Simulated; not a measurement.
Input and command of a calculation (plane waves; scalar-relativistic PAW potentials unless the input names others):

```yaml
crystal:
  lattice:
    - [3.8324025736, 0.0, 0.0]
    - [0.0, 3.8324025736, 0.0]
    - [0.0, 0.0, 3.8324025736]
  atoms:
    - { symbol: Nb, position: [0.0, 0.0, 0.0], spin: 2.0 }
    - { symbol: Ru, position: [0.0, 0.5, 0.5] }
    - { symbol: Ru, position: [0.5, 0.0, 0.5] }
    - { symbol: Ru, position: [0.5, 0.5, 0.0] }
basis:
  ecutwfc: 500
kpoints:
  mp_grid: { grid: [12, 12, 12] }
hamiltonian:
  xc: r2scan
scf:
  occupations: { method: gaussian, width: 0.1 }
  max_iter: 60
output:
  forces: true
  eigenvalues: true
  stress: true
```

```bash
dft run input.yaml --threads 1 --pin off --max-ram 2560MiB --backend cpu --events-out ev --progress --plain --runs-dir out
```

What is wrong with this input?

The program refuses it, because of a moment without spin polarisation (crystal.atoms[0].spin: not typed → 2.0). Without that key it is accepted.

Abridged log:
```
Error: inconsistent input (magnetization.spin_polarized): false but per-atom `spin:`, `per_species`, `initial_magnetization`, `magnetic_field`, or `spin_locking` is set
```